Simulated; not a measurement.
**Band topology of Rb2PtC2 with spin–orbit coupling (computed with an electronic-structure code)**

Space group P-3m1 (No. 164), 5 atoms in the cell of the first input below: a = 5.369 Å, b = 5.369 Å, c = 5.223 Å, α = 90.00°, β = 90.00°, γ = 120.00°.

The structure is a measured one, not always of the ambient phase, with its volume kept and shape and atoms relaxed (pressure 1.1 GPa with this functional, without spin–orbit coupling). Functional: PBE.

Input:

```yaml
crystal:
  lattice:
    - [5.3693289816, 0.0, 0.0]
    - [-2.6846644908, 4.6499752993, 0.0]
    - [0.0, 0.0, 5.2234713454]
  atoms:
    - { symbol: Rb, position: [0.3333333333, 0.6666666667, 0.2775530556] }
    - { symbol: Rb, position: [0.6666666667, 0.3333333333, 0.7224469444] }
    - { symbol: Pt, position: [0.0, 0.0, 0.0] }
    - { symbol: C, position: [0.0, 0.0, 0.3782171766] }
    - { symbol: C, position: [0.0, 0.0, 0.6217828234] }
basis:
  ecutwfc: 420
  ecutrho_ratio: 4
kpoints:
  mp_grid: { grid: [4, 4, 4] }
hamiltonian:
  xc: pbe
scf:
  occupations: { method: gaussian, width: 0.05 }
output:
  forces: true
  stress: true
  eigenvalues: true
  populations: true
  topological_invariants: true
magnetization:
  noncollinear: true
  spin_orbit: true
```

```bash
dft run input.yaml --threads 8 --pin off --max-ram 15360MiB --backend cpu --events-out ev --progress --plain --runs-dir out
```

Time: 61 s on 8 threads of Arm Neoverse V1 (shared host), peak memory 1.2 GiB.

Without spin–orbit coupling the gap on a 6×6×6 mesh is 1.13 eV. With it, in a separate run (self-consistent on 6×6×6, bands on 8×8×8), a gap of 0.84 eV parts the filled from the empty bands (a gap on a mesh is an upper bound, as the edges may lie between its points, so gaps on unlike meshes don't measure the coupling's effect alone). The indices are those of the lowest 44 bands, and their direct separation from the next band is open.

Odd-parity bands among them at the eight time-reversal-invariant momenta (inversion centre at 0.000 0.000 0.000):

| k | odd bands |
| --- | --- |
| 0.0 0.0 0.0 | 20 |
| 0.0 0.0 0.5 | 18 |
| 0.0 0.5 0.0 | 20 |
| 0.0 0.5 0.5 | 18 |
| 0.5 0.0 0.0 | 20 |
| 0.5 0.0 0.5 | 18 |
| 0.5 0.5 0.0 | 20 |
| 0.5 0.5 0.5 | 18 |

**Question.** What are the Z2 indices by the rule of Fu and Kane?

**Answer.** Each Kramers pair counts once, so δ = (−1)^(odd bands / 2): +, −, +, −, +, −, +, −. The product of all eight gives ν0, the products over the planes k_i = 1/2 the weak indices: (0;000). The Wilson-loop planes give (0;000).

**Question.** The cell is scaled in volume by 0.96 and 1.05 with the atoms carried along. Do the indices change?

**Answer.** No.

```tsv
volume ratio	pressure with spin–orbit coupling (GPa)	smallest direct separation sampled (eV)	at k	separation	Z2
0.96	3.7	0.816	0.00 -0.50 -0.50	open	(0;000)
1.00	1.1	0.824	0.00 -0.50 -0.50	open	(0;000)
1.05	-1.5	0.835	0.00 -0.50 -0.50	open	(0;000)
```

Caveats: Kohn–Sham gaps are too small; Z2 indices don't see topology that rests on crystal symmetry, and an even number of inversions cancels; atoms feel forces of up to 0.64 eV/Å at volume ratio 0.96; atoms feel forces of up to 0.89 eV/Å at volume ratio 1.05.

Rb2PtC2 comes out as a Z2-trivial insulator, and the alternating signs of δ are no sign of band inversion. The odd-band count depends only on the momentum along c, being 20 in one plane and 18 in the other. This is what closed-shell Rb⁺, a filled Pt d shell and acetylide C2²⁻ would give. The acetylide unit is centred half a cell from the Pt inversion centre, so its states change parity between the two planes. Because it holds an odd number of filled Kramers pairs, δ changes sign as well, but the negative signs come in an even number in every product (four or two) and cancel. Pt–C covalency can mix these states without altering the count as long as the gap stays open.

The sampled direct separation widens only slightly on expansion, from 0.816 to 0.835 eV, so the scaled cells come nowhere near a band inversion. Since scaling stretches the bonds within the chains and the spacing between them together, the data can't assign this small drift to either. Nor do they test a strain that acts on the chains alone.
